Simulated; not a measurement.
Si:

```
Si
1.0
    -2.37137    2.37137    1.32927
     2.37137   -2.37137    1.32927
     2.37137    2.37137   -1.32927
Si
2
Cartesian
  0.0000 0.0000 1.3293
  2.3714 0.0000 0.6646
```

This isn't the form of Si at room conditions, which is diamond.

| Item | Value |
| --- | --- |
| Program | unnamed code |
| Task | relaxation of cell and atoms |
| Functional | HSEsol |
| Potentials or basis | built-in PAW |
| Cutoff | 420 eV (not typed: the program's choice for these potentials) |
| k mesh | 6 × 6 × 6 |
| Occupations | fermi-dirac, width 0.05 eV |
| Spin | no spin polarisation |

At the start: volume 14.95 Å³/atom.

**Question.** Where does the relaxation end?

**Answer.** It ends after 7 steps and the volume is 14.79 Å³/atom (-1.0 %); space group I4_1/amd (No. 141, to 0.05 Å).

The path:
```tsv
step	energy change (eV)	largest force (eV/Å)	volume (Å³)
1	0.0000	0.0000	29.90
2	-0.0496	0.0000	29.59
3	-0.0795	0.0000	29.22
4	-0.0954	0.0000	29.77
5	-0.0968	0.0000	29.55
6	-0.0968	0.0000	29.59
7	-0.0969	0.0000	29.59
```

Final structure:
```
Si
1.0
    -2.42383    2.42383    1.25907
     2.42383   -2.42383    1.25907
     2.42383    2.42383   -1.25907
Si
2
Cartesian
  0.0000 0.0000 1.2591
  2.4238 0.0000 0.6295
```

Caveat: the k mesh is coarse (spacing up to 0.45 Å⁻¹), so the values aren't converged, least of all with exact exchange; the plane-wave basis is chosen anew once the cell has moved, so the energies of steps on either side of that aren't comparable; the PAW data sets come from PBE, with cores solved anew for the run's functional, which leaves a small shift of forces and pressure.

Cost: the HSEsol cell relaxation behind this (2 atoms in its input) took 71 s of wall time on one NVIDIA H100 GPU, with 2 threads of AMD EPYC 7R13 (Zen 3). The host was shared, and the program was a development build.
